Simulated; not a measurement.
Point defect: Se on an As site in GaAs

Level of theory: DFT LDA, scalar-relativistic, plane waves, PAW. Settings: 420 eV cutoff, 3×3×3 k-mesh, Gaussian smearing of 0.02 eV, collinear spin in charge 0 alone.

Host crystal, relaxed:

```cif
data_structure
_symmetry_space_group_name_H-M 'P 1'
_symmetry_Int_Tables_number 1
_cell_length_a 3.9622
_cell_length_b 3.9622
_cell_length_c 3.9622
_cell_angle_alpha 60.000
_cell_angle_beta 60.000
_cell_angle_gamma 60.000
_cell_volume 43.98
loop_
_atom_site_label
_atom_site_type_symbol
_atom_site_fract_x
_atom_site_fract_y
_atom_site_fract_z
_atom_site_occupancy
Ga1 Ga 0.00000 0.00000 0.00000 1
As1 As 0.75000 0.75000 0.75000 1
```

Supercell of 32 atoms, rows in host cell vectors: -1 3 -1; -1 -1 -1; -1 -1 3. Atoms relax at the host's cell from a start displaced at random by 0.06 Å near the defect, so other minima may exist. The cell is small, so energies carry finite-size errors of tenths of an eV. The host's Kohn–Sham gap is 0.49 eV.

Starting moments were lost in some runs.

Defect: Se on an As site at (0.750, 0.750, 0.750) of the host cell, charge 0.

Q: Give the relaxed supercell.

A:
```
CELL_PARAMETERS angstrom
5.60338 -5.60338 5.60338
-5.60338 -5.60338 -5.60338
5.60338 5.60338 -5.60338
ATOMIC_POSITIONS crystal
Ga 0.50070 0.74054 0.75029
Ga 0.75048 0.74976 0.49982
Ga 0.75176 0.50082 0.75054
Ga 0.00044 0.75054 0.25000
Ga 0.00014 0.49994 0.50057
Ga 0.00145 0.25090 0.75055
Ga 0.24986 0.74979 0.00039
Ga 0.25113 0.49965 0.24992
Ga 0.24996 0.25023 0.49983
Ga 0.24148 0.00026 0.75055
Ga 0.50072 0.50126 0.00112
Ga 0.50087 0.25100 0.25136
Ga 0.50064 0.00030 0.49112
Ga 0.75999 0.26004 0.01005
Ga 0.75163 0.00024 0.25104
Ga 0.00111 0.00047 0.00106
Se 0.50088 0.00019 0.75047
As 0.75245 0.00049 0.50142
As 0.75254 0.75113 0.75053
As 0.00090 0.00027 0.25040
As 0.99985 0.74869 0.49868
As 0.00096 0.50024 0.75042
As 0.25167 0.00051 0.00234
As 0.24909 0.74846 0.24969
As 0.24881 0.49943 0.49859
As 0.25187 0.25207 0.75055
As 0.50063 0.75169 0.00222
As 0.50095 0.50024 0.25040
As 0.50070 0.25213 0.50174
As 0.74982 0.50143 0.99964
As 0.74981 0.24928 0.25135
As 0.00136 0.24954 0.99958
```
Around the defect: 4 Ga at 2.52 Å. The run ended with a moment of 0.00 μB, which may not be the ground spin state.

Cost: 3 runs of about 2.6 core-hours in all, on Arm Neoverse V2 (shared hosts).